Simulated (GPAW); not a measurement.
# CdSe (Cadmoselite) (P6_3mc) in GPAW: notebook

One crystal, CdSe (Cadmoselite), is run at these levels: BLYP+D3, PBE, revPBE+D3, RPBE+D3; tasks: relaxation of cell and atoms, single point.

Program: GPAW 26.7.0. These are calculated values, not measurements. Logs are shortened: lines on timing, memory, paths and dates and some standing lists are left out, and cuts for length are marked. The log counts tension as positive stress, the text compression.

### Step 1. The structure

Symmetry: P6_3mc, No. 186, hexagonal system. The conventional cell has a = 4.300 Å, b = 4.300 Å, c = 7.020 Å, α = 90.00°, β = 90.00°, γ = 120.00°. Around Cd (site symmetry 3m) lie 4 Se at 2.61 to 2.70 Å. Se (site symmetry 3m) is surrounded by 4 Cd at 2.61 to 2.70 Å.

### Step 2. Relaxation of cell and atoms, BLYP+D3

run.py

```python
from ase import Atoms
from ase.calculators.mixing import SumCalculator
from ase.filters import FrechetCellFilter
from ase.io import write
from ase.optimize import BFGS
from dftd3.ase import DFTD3
from gpaw import GPAW, PW, setup_paths

setup_paths.insert(0, '.')

atoms = Atoms(['Cd', 'Cd', 'Se', 'Se'],
              cell=[[4.3, 0.0, 0.0],
                    [-2.15, 3.7239092363, 0.0],
                    [0.0, 0.0, 7.02]],
              scaled_positions=[[0.6666666667, 0.3333333333, 0.5],
                                [0.3333333333, 0.6666666667, 0.0],
                                [0.6666666667, 0.3333333333, 0.885],
                                [0.3333333333, 0.6666666667, 0.385]],
              pbc=True)

calc = GPAW(mode=PW(600),
            xc='BLYP',
            kpts={'size': (5, 5, 3), 'gamma': True},
            occupations={'name': 'fermi-dirac', 'width': 0.05},
            nbands=31,
            convergence={'density': 1e-05, 'energy': 1e-05},
            eigensolver='davidson',
            maxiter=150,
            txt='gpaw.txt')
atoms.calc = SumCalculator([calc, DFTD3(method='blyp', damping='d3zero')])
opt = BFGS(FrechetCellFilter(atoms), trajectory='relax.traj', logfile='-')
done = opt.run(fmax=0.02, steps=40)
calc.write('gs.gpw')
write('result.traj', atoms)
print('Converged:', done)
print('Cell:', atoms.cell.cellpar().round(4))
print('Volume:', round(atoms.get_volume(), 4))
print(atoms.get_scaled_positions().round(5))
```

Potentials or basis: PAW data sets generated in the run's folder for this functional, pw.

Run with:

```console
$ gpaw-setup -f BLYP Cd Se
$ OMP_NUM_THREADS=1 python run.py
```

gpaw.txt:

```text
__  _  _
 | _ |_)|_||  |
 |__||  | ||/\| - 26.7.0

Input parameters:
  mode=PW(ecut=600.0),
  convergence={'density': 1e-05, 'energy': 1e-05},
  eigensolver=Davidson(niter=2),
  kpts=MonkhorstPack(size=(5, 5, 3), gamma=True),
  maxiter=150,
  nbands=31,
  occupations=Occupations(name='fermi-dirac', width=0.05),
  xc=XC(name='BLYP')

Diagonalizing LCAO Hamiltonian
Converting LCAO to pw mode

            Se

        Se  Cd

        Cd

Atoms  # Å, Bohr magnetons
|   | symbol |         x |        y |        z |    initial magnetic moments |
|---|--------|-----------|----------|----------|-----------------------------|
| 0 |     Cd |  2.150000 | 1.241303 | 3.510000 | ( 0.0000,  0.0000,  0.0000) |
| 1 |     Cd | -0.000000 | 2.482606 | 0.000000 | ( 0.0000,  0.0000,  0.0000) |
| 2 |     Se |  2.150000 | 1.241303 | 6.212700 | ( 0.0000,  0.0000,  0.0000) |
| 3 |     Se | -0.000000 | 2.482606 | 2.702700 | ( 0.0000,  0.0000,  0.0000) |

Unit cell  # Å
| periodic |         x |        y |        z |  lengths |     angles |
|----------|-----------|----------|----------|----------|------------|
|      yes |  4.300000 | 0.000000 | 0.000000 | 4.300000 |  90.000000 |
|      yes | -2.150000 | 3.723909 | 0.000000 | 4.300000 |  90.000000 |
|      yes |  0.000000 | 0.000000 | 7.020000 | 7.020000 | 120.000000 |

Number of symmetries: 6
Symmetry operations  # r_c * U_cc + t_c -> r_c
|   | kind |            matrix            |
|---|------|------------------------------|
| 0 |  σ   |  1, 1, 0,  0,-1, 0,  0, 0, 1 |
| 1 |  E   |  1, 0, 0,  0, 1, 0,  0, 0, 1 |
| 2 |  C3  |  0, 1, 0, -1,-1, 0,  0, 0, 1 |
| 3 |  σ   |  0,-1, 0, -1, 0, 0,  0, 0, 1 |
| 4 |  σ   | -1, 0, 0,  1, 1, 0,  0, 0, 1 |
| 5 |  C3  | -1,-1, 0,  1, 0, 0,  0, 0, 1 |

BZ-sampling:
  Number of BZ points: 75
  Number of IBZ points: 12

  Monkhorst-Pack size: [5, 5, 3]
  Monkhorst-Pack shift: [0, 0, 0]

K-points  # in reciprocal-cell coordinates
|     |                                coordinates |     weight |
|-----|--------------------------------------------|------------|
|   0 | (  0.00000000,   0.00000000,   0.00000000) | 0.01333333 |
|   1 | (  0.00000000,   0.00000000,   0.33333333) | 0.02666667 |
|   2 | (  0.20000000,   0.00000000,  -0.33333333) | 0.08000000 |
|   3 | (  0.20000000,   0.00000000,   0.00000000) | 0.08000000 |
|   4 | (  0.20000000,   0.00000000,   0.33333333) | 0.08000000 |
|   5 | (  0.40000000,  -0.20000000,   0.00000000) | 0.08000000 |
|   6 | (  0.40000000,  -0.20000000,   0.33333333) | 0.16000000 |
|   7 | (  0.40000000,   0.00000000,  -0.33333333) | 0.08000000 |
|   8 | (  0.40000000,   0.00000000,   0.00000000) | 0.08000000 |
|   9 | (  0.40000000,   0.00000000,   0.33333333) | 0.08000000 |
| ... |                                            |            |
|  11 | (  0.40000000,   0.40000000,   0.33333333) | 0.16000000 |
[... 81 lines left out ...]
density mixing:
  MSR1-Mixer
  Pratt-step length: 0.05
  Maximum mixing coefficient: 0.75
  Old densities: 10
  SVD Regularization: 0.005
  Good broyden scale: 1.0
  Trust region scale: 1.0
  Backstep threshold: 4.0
  History deletion threshold: 6.0
  Fourier metric: weight=20.0, sigma=0.015

occupation numbers:
  Fermi-Dirac:
    width: 0.0500  # eV

poisson solver:
  ecut: 4800.0  # eV

xc functional:
  name: BLYP with 2 nearest neighbor stencil

convergence criteria:
- Maximum integral of absolute [dens]ity change: 1e-05 electrons / valence electron
- Maximum [total energy] change in last 3 cyles: 1e-05 eV / valence electron
- Maximum integral of absolute [eigenst]ate change: 4e-08 eV^2 / valence electron
maximum number of iterations: 150

SCF iterations
|iter     | |      energy | eigst |  dens |
|---------|-|-------------|-------|-------|
|iter:   1| |   -9.898955 | -0.49 |       |
|iter:   2| |   -9.726597 | -2.31 | -1.15 |
|iter:   3| |   -9.107500 | -1.47 | -1.19 |
|iter:   4| |   -9.096177 | -3.17 | -1.77 |
|iter:   5| |   -9.095840 | -3.81 | -2.17 |
|iter:   6| |   -9.095980c| -4.62 | -2.81 |
|iter:   7| |   -9.095993c| -5.56 | -3.57 |
|iter:   8| |   -9.095995c| -6.24 | -3.98 |
|iter:   9| |   -9.095995c| -7.01 | -4.57 |
|iter:  10| |   -9.095995c| -7.75c| -5.19c|

Converged in 10 steps
Energy contributions relative to reference atoms: (reference = -436609.053198)

Energy contributions:
  Kinetic:          52.747465
  Coulomb:         -47.135168
  Zero:              0.055208
  External:          0.000000
  Xc:              -14.763467
  Entropy:          -0.000067
  Spinorbit:         0.000000
  ----------------------------
  Free energy:      -9.096028
  Extrapolated:     -9.095995

dipole moment: (0.000017, 0.000004, -18.449364)  # |e|*Ang

Fermi level: 4.349
Eigenvalues  # (at kpt = [0.000, 0.000, 0.000])
| band index |      eig [eV] | occ [0-2] |
|------------|---------------|-----------|
|          0 |        -8.632 |     2.000 |
|        ... |               |           |
|         10 |        -3.512 |     2.000 |
|         11 |        -3.239 |     2.000 |
|         12 |        -0.211 |     2.000 |
|         13 |         3.299 |     2.000 |
|         14 |         3.299 |     2.000 |
|         15 |         3.997 |     1.998 |
[... 8 lines left out ...]
|         24 |        11.007 |     0.000 |
|         25 |        11.753 |     0.000 |
|        ... |               |           |
|         30 |        15.193 |     0.000 |

Gap: 0.620 eV
Transition (v -> c):
  (s=0, k=0, n=17, [0.00, 0.00, 0.00]) -> (s=0, k=0, n=18, [0.00, 0.00, 0.00])
No difference between direct/indirect transitions

Stress tensor  # eV/Ang^3
|         x |         y |         z |
|-----------|-----------|-----------|
| -0.040291 |  0.000000 |  0.000000 |
|  0.000000 | -0.040291 |  0.000000 |
|  0.000000 |  0.000000 | -0.027136 |

Forces  # eV/Ang
|        x |       y |        z |
|----------|---------|----------|
|  0.00000 | 0.00000 |  0.30494 |  # Cd   0
| -0.00000 | 0.00000 |  0.30488 |  # Cd   1
| -0.00000 | 0.00000 | -0.30492 |  # Se   2
|  0.00000 | 0.00000 | -0.30477 |  # Se   3

Interpolating wave functions to new cell

            Se

        Se  Cd

        Cd

Atoms  # Å, Bohr magnetons
|   | symbol |         x |        y |        z |    initial magnetic moments |
|---|--------|-----------|----------|----------|-----------------------------|
| 0 |     Cd |  2.152620 | 1.242816 | 3.513344 | ( 0.0000,  0.0000,  0.0000) |
| 1 |     Cd | -0.000000 | 2.485631 | 0.004018 | ( 0.0000,  0.0000,  0.0000) |
| 2 |     Se |  2.152620 | 1.242816 | 6.207486 | ( 0.0000,  0.0000,  0.0000) |
| 3 |     Se | -0.000000 | 2.485631 | 2.698163 | ( 0.0000,  0.0000,  0.0000) |

Unit cell  # Å
| periodic |         x |         y |         z |  lengths |     angles |
|----------|-----------|-----------|-----------|----------|------------|
|      yes |  4.305239 |  0.000000 |  0.000000 | 4.305239 |  90.000000 |
|      yes | -2.152620 |  3.728447 | -0.000000 | 4.305239 |  90.000000 |
|      yes |  0.000000 | -0.000000 |  7.018649 | 7.018649 | 120.000000 |

Number of symmetries: 6
Symmetry operations  # r_c * U_cc + t_c -> r_c
|   | kind |            matrix            |
|---|------|------------------------------|
| 0 |  σ   |  1, 1, 0,  0,-1, 0,  0, 0, 1 |
| 1 |  E   |  1, 0, 0,  0, 1, 0,  0, 0, 1 |
| 2 |  C3  |  0, 1, 0, -1,-1, 0,  0, 0, 1 |
| 3 |  σ   |  0,-1, 0, -1, 0, 0,  0, 0, 1 |
| 4 |  σ   | -1, 0, 0,  1, 1, 0,  0, 0, 1 |
| 5 |  C3  | -1,-1, 0,  1, 0, 0,  0, 0, 1 |

BZ-sampling:
  Number of BZ points: 75
  Number of IBZ points: 12

  Monkhorst-Pack size: [5, 5, 3]
  Monkhorst-Pack shift: [0, 0, 0]

K-points  # in reciprocal-cell coordinates
|     |                                coordinates |     weight |
|-----|--------------------------------------------|------------|
|   0 | (  0.00000000,   0.00000000,   0.00000000) | 0.01333333 |
|   1 | (  0.00000000,   0.00000000,   0.33333333) | 0.02666667 |
|   2 | (  0.20000000,   0.00000000,  -0.33333333) | 0.08000000 |
|   3 | (  0.20000000,   0.00000000,   0.00000000) | 0.08000000 |
|   4 | (  0.20000000,   0.00000000,   0.33333333) | 0.08000000 |
|   5 | (  0.40000000,  -0.20000000,   0.00000000) | 0.08000000 |
|   6 | (  0.40000000,  -0.20000000,   0.33333333) | 0.16000000 |
|   7 | (  0.40000000,   0.00000000,  -0.33333333) | 0.08000000 |
|   8 | (  0.40000000,   0.00000000,   0.00000000) | 0.08000000 |
|   9 | (  0.40000000,   0.00000000,   0.33333333) | 0.08000000 |
| ... |                                            |            |
|  11 | (  0.40000000,   0.40000000,   0.33333333) | 0.16000000 |
[... 870 lines left out ...]
|         11 |        -3.411 |     2.000 |
|         12 |        -0.414 |     2.000 |
|         13 |         3.078 |     2.000 |
|         14 |         3.078 |     2.000 |
|         15 |         3.801 |     1.997 |
[... 8 lines left out ...]
|         24 |        10.811 |     0.000 |
|         25 |        11.535 |     0.000 |
|        ... |               |           |
|         30 |        14.959 |     0.000 |

Gap: 0.554 eV
Transition (v -> c):
  (s=0, k=0, n=17, [0.00, 0.00, 0.00]) -> (s=0, k=0, n=18, [0.00, 0.00, 0.00])
No difference between direct/indirect transitions

Stress tensor  # eV/Ang^3
|         x |         y |         z |
|-----------|-----------|-----------|
| -0.027680 |  0.000000 | -0.000000 |
|  0.000000 | -0.027680 |  0.000000 |
| -0.000000 |  0.000000 | -0.029327 |

Forces  # eV/Ang
|        x |       y |        z |
|----------|---------|----------|
| -0.00000 | 0.00000 |  0.02634 |  # Cd   0
| -0.00000 | 0.00000 |  0.02629 |  # Cd   1
| -0.00000 | 0.00000 | -0.02628 |  # Se   2
|  0.00000 | 0.00000 | -0.02639 |  # Se   3

Interpolating wave functions to new cell

            Se

            Cd
        Se

        Cd

Atoms  # Å, Bohr magnetons
|   | symbol |         x |        y |        z |    initial magnetic moments |
|---|--------|-----------|----------|----------|-----------------------------|
| 0 |     Cd |  2.169657 | 1.252652 | 3.543929 | ( 0.0000,  0.0000,  0.0000) |
| 1 |     Cd | -0.000000 | 2.505305 | 0.025842 | ( 0.0000,  0.0000,  0.0000) |
| 2 |     Se |  2.169657 | 1.252652 | 6.201133 | ( 0.0000,  0.0000,  0.0000) |
| 3 |     Se | -0.000000 | 2.505305 | 2.683097 | ( 0.0000,  0.0000,  0.0000) |

Unit cell  # Å
| periodic |         x |        y |         z |  lengths |     angles |
|----------|-----------|----------|-----------|----------|------------|
|      yes |  4.339315 | 0.000000 | -0.000000 | 4.339315 |  90.000000 |
|      yes | -2.169657 | 3.757957 |  0.000000 | 4.339315 |  90.000000 |
|      yes | -0.000000 | 0.000000 |  7.036135 | 7.036135 | 120.000000 |

Number of symmetries: 6
Symmetry operations  # r_c * U_cc + t_c -> r_c
|   | kind |            matrix            |
|---|------|------------------------------|
| 0 |  σ   |  1, 1, 0,  0,-1, 0,  0, 0, 1 |
| 1 |  E   |  1, 0, 0,  0, 1, 0,  0, 0, 1 |
| 2 |  C3  |  0, 1, 0, -1,-1, 0,  0, 0, 1 |
| 3 |  σ   |  0,-1, 0, -1, 0, 0,  0, 0, 1 |
| 4 |  σ   | -1, 0, 0,  1, 1, 0,  0, 0, 1 |
| 5 |  C3  | -1,-1, 0,  1, 0, 0,  0, 0, 1 |
[... 186 lines left out ...]
Gap: 0.549 eV
Transition (v -> c):
  (s=0, k=0, n=17, [0.00, 0.00, 0.00]) -> (s=0, k=0, n=18, [0.00, 0.00, 0.00])
No difference between direct/indirect transitions

Stress tensor  # eV/Ang^3
|         x |         y |         z |
|-----------|-----------|-----------|
| -0.027035 |  0.000000 | -0.000000 |
|  0.000000 | -0.027035 |  0.000000 |
| -0.000000 |  0.000000 | -0.028518 |

Forces  # eV/Ang
|        x |        y |        z |
|----------|----------|----------|
|  0.00000 |  0.00000 |  0.02658 |  # Cd   0
| -0.00000 |  0.00000 |  0.02664 |  # Cd   1
|  0.00000 | -0.00000 | -0.02700 |  # Se   2
| -0.00000 |  0.00000 | -0.02713 |  # Se   3

# Writing to gs.gpw (mode='')
```

Wall time 58 s (1 thread of AMD EPYC 9R14 (Zen 4), shared host); peak memory 0.25 GiB.

Results:

| Quantity | Value |
| --- | --- |
| Free energy | -11.2519 eV |
| Relaxed volume | 28.68 Å³/atom |
| Relaxed cell | a = 4.339 Å, b = 4.339 Å, c = 7.036 Å, α = 90.00°, β = 90.00°, γ = 120.00° |
| Space group after relaxing (to 0.05 Å) | P6_3mc (No. 186) |
| Energy gained by relaxing | 6.8 meV/atom |
| Ionic steps | 6 |
| Pressure after relaxing | 0.0 GPa |
| Largest force after relaxing | 0.014 eV/Å |
| Band gap on the k mesh | 0.55 eV, direct |
| Dispersion energy per atom | -0.515 eV |

Forces in eV/Å, atoms in the order of the input:
```
Cd   0.000  0.000  0.014
Cd   0.000  0.000  0.014
Se   0.000  0.000 -0.014
Se   0.000  0.000 -0.014
```

Stress tensor (GPa, compression positive):
```
-0.03  0.00  0.00
 0.00 -0.03  0.00
 0.00  0.00  0.06
```

Step by step:
| step | energy change (eV) | largest force (eV/Å) | pressure (GPa) | volume (Å³) |
| --- | --- | --- | --- | --- |
| 1 | 0.0000 | 0.2814 | 1.19 | 112.41 |
| 2 | -0.0073 | 0.2402 | 1.04 | 112.66 |
| 3 | -0.0265 | 0.0190 | 0.26 | 114.17 |
| 4 | -0.0267 | 0.0099 | 0.24 | 114.20 |
| 5 | -0.0272 | 0.0136 | 0.10 | 114.52 |
| 6 | -0.0273 | 0.0144 | 0.00 | 114.74 |

Final structure:
```xyz
4
Lattice="4.3393 0.0000 0.0000 -2.1697 3.7580 0.0000 0.0000 0.0000 7.0361" Properties=species:S:1:pos:R:3 pbc="T T T"
Cd    2.1697    1.2527    3.5439
Cd    0.0000    2.5053    0.0258
Se    2.1697    1.2527    6.2011
Se    0.0000    2.5053    2.6831
```

Caveat: the real-space grid changes only in steps as the cell moves.

(Continued in part 2 of 2.)
